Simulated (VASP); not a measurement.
Crystal: AlRh.

```
Rh Al
1.0
     2.97732    0.00000    0.00000
     0.00000    2.97732    0.00000
     0.00000    0.00000    2.97732
Rh Al
1 1
Direct
  0.50000 0.50000 0.50000
  0.00000 0.00000 0.00000
```

The cell comes from a database or a generator and needn't be the stable form of this composition.

Base run:

```yaml
Program: VASP 6.6.1
Functional: AM05
Potentials_or_basis: VASP PAW PBE potentials, release 64 (Rh_pv, Al)
Cutoff: 520 eV
k_mesh: 9 × 9 × 9
Occupations: fermi-dirac, width 0.05 eV
Spin: no spin polarisation
```

Its results: pressure -1.7 GPa.

Q: After a change of settings the same cell gave: pressure 5.3 GPa. Which change was it?
A. functional from AM05 to SCAN; further incar settings from ALGO = Fast; EDIFF = 1e-07 to ALGO = Normal; EDIFF = 1e-07
B. functional from AM05 to PW91
C. functional from AM05 to PBEsol
D. functional from AM05 to RPBE

A: B.

PW91 binds less tightly than AM05, so the same cell stands under more pressure.

Caveats: the PAW data sets were made with another functional, which shifts forces and pressure a little.

Runs at the PBE level aren't shown here.

Time and hardware: 11 timed runs behind this (inputs of 2 atoms) took 16 to 67 s of wall time each (median 18 s), on one MPI rank of AMD EPYC 9R45 (Zen 5). Among them: RPBE band structure, 16 s; SCAN band structure, 66 s. The times give a sense of scale, and aren't a controlled comparison. The hosts were shared with other jobs, which can slow a run.
